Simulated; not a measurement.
Band structure of Sn

```
Sn
1.0
    -1.89465    1.89465    1.89465
     1.89465   -1.89465    1.89465
     1.89465    1.89465   -1.89465
Sn
1
Direct
  0.00000 0.00000 0.00000
```

The conventional cell has a = 3.789 Å, b = 3.789 Å, c = 3.789 Å, α = 90.00°, β = 90.00°, γ = 90.00°. Sn (atom 1) is surrounded by 8 Sn at 3.28 Å.

The cell is the one relaxed in the Materials Project (mp-7162), not relaxed further here; entries there can be hypothetical.

Spin–orbit coupling is left out, though it moves levels of the heavy atoms by tenths of an eV or more.

All numbers below come from an electronic-structure code, DFT, r2SCAN, all-electron LAPW, scalar-relativistic.

Numerical set-up: a Γ-centred 14×14×14 k mesh, Fermi–Dirac smearing of 0.08 eV, basis error target 0.5 meV/atom, no spin polarisation.

Points in fractions of the reciprocal vectors of this cell: Γ (0, 0, 0), H (0.5, -0.5, 0.5), N (0, 0, 0.5), P (0.25, 0.25, 0.25). The path joins them by straight lines in the order Γ–H–N–Γ–P–H–P–N; legs that retrace an earlier one aren't tabulated. Energies are in eV from the Fermi level.

Q: Metal or insulator at this level of theory?

A: No gap opens: metallic or semimetallic.

Q: Tabulate bands 9 to 13, counted from the lowest band of the run, along the path.

A: 
| k (1/Å) | point | band 9 | band 10 | band 11 | band 12 | band 13 |
| --- | --- | --- | --- | --- | --- | --- |
| 0.00 | Γ | -22.17 | -11.63 | 8.44 | 8.44 | 8.44 |
| 0.41 |  | -22.17 | -10.91 | 5.71 | 5.96 | 5.96 |
| 0.83 |  | -22.21 | -8.75 | 2.44 | 2.54 | 2.54 |
| 1.24 |  | -22.14 | -5.33 | 0.23 | 0.23 | 0.43 |
| 1.66 | H | -22.10 | -2.30 | -0.57 | -0.57 | -0.57 |
| 1.95 |  | -22.10 | -3.77 | -1.65 | -0.17 | 1.00 |
| 2.24 |  | -22.09 | -5.34 | -3.22 | 0.98 | 2.78 |
| 2.54 |  | -22.08 | -6.31 | -4.29 | 2.64 | 4.52 |
| 2.83 | N | -22.08 | -6.63 | -4.67 | 3.76 | 5.86 |
| 3.12 |  | -22.12 | -8.40 | -2.19 | 4.19 | 6.17 |
| 3.42 |  | -22.18 | -10.18 | 1.64 | 5.43 | 7.00 |
| 3.71 |  | -22.17 | -11.27 | 5.84 | 7.21 | 8.00 |
| 4.00 | Γ | -22.17 | -11.63 | 8.44 | 8.44 | 8.44 |
| 4.36 |  | -22.18 | -11.09 | 5.13 | 6.82 | 6.82 |
| 4.72 |  | -22.17 | -9.46 | 1.03 | 3.42 | 3.42 |
| 5.08 |  | -22.16 | -6.92 | -1.82 | 0.50 | 0.50 |
| 5.44 | P | -22.18 | -5.25 | -1.52 | -1.52 | -1.52 |
| 5.80 |  | -22.17 | -5.53 | -2.51 | -2.51 | 2.71 |
| 6.16 |  | -22.13 | -5.23 | -2.43 | -2.43 | 5.90 |
| 6.52 |  | -22.11 | -3.98 | -1.45 | -1.45 | 2.23 |
| 6.88 | H | -22.10 | -2.30 | -0.57 | -0.57 | -0.57 |
| 8.31 | P | -22.18 | -5.25 | -1.52 | -1.52 | -1.52 |
| 8.52 |  | -22.18 | -5.56 | -2.87 | -0.86 | 0.16 |
| 8.73 |  | -22.14 | -6.10 | -3.86 | 0.70 | 2.13 |
| 8.93 |  | -22.10 | -6.49 | -4.47 | 2.59 | 4.30 |
| 9.14 | N | -22.08 | -6.63 | -4.67 | 3.76 | 5.86 |

Time and hardware: the run behind this took 14 s of wall time on one thread (processor not recorded). The program was a development build.
